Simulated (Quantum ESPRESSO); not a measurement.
NaNiO2, 4 atoms in the cell. The typed cell holds 4 atoms: a = 3.024 Å, b = 3.024 Å, c = 5.590 Å, α = 107.97°, β = 107.97°, γ = 56.43°.  The cell isn't the ideal one: atoms moved at random, drawn with an rms of 0.05 Å.

* Program: Quantum ESPRESSO 7.5
* Task: single point
* Functional: PBEsol
* Potentials or basis: GBRV 1.5 PBEsol
* Cutoff: 612 eV
* Density cutoff: 4898 eV
* k mesh: 11 × 11 × 5
* Occupations: fermi-dirac, width 0.05 eV
* Spin: collinear spin, ferromagnetic start
* Starting moments: [1.0, 0.0, 0.0, 0.0] μB
* Mixing beta: 0.3
* Most SCF iterations: 120
* SCF threshold: 8e-10 Ry

Potentials or basis: GBRV 1.5 PBEsol.

Run with:

```sh
$ OMP_NUM_THREADS=1 mpirun -n 2 pw.x -nk 2 -in pw.in > pw.out
```

Hardware: 2 MPI ranks on Intel(R) Xeon(R) 6975P-C (Granite Rapids), on a shared host.

Problem. Estimate the wall time of this run.

Solution. It took 2.7 min on 2 MPI ranks on Intel(R) Xeon(R) 6975P-C (Granite Rapids), on a shared host, peak memory 0.66 GiB a rank. Counts: scf iterations 16, k pools 2, bands 31, k points 303, g dense 31069.
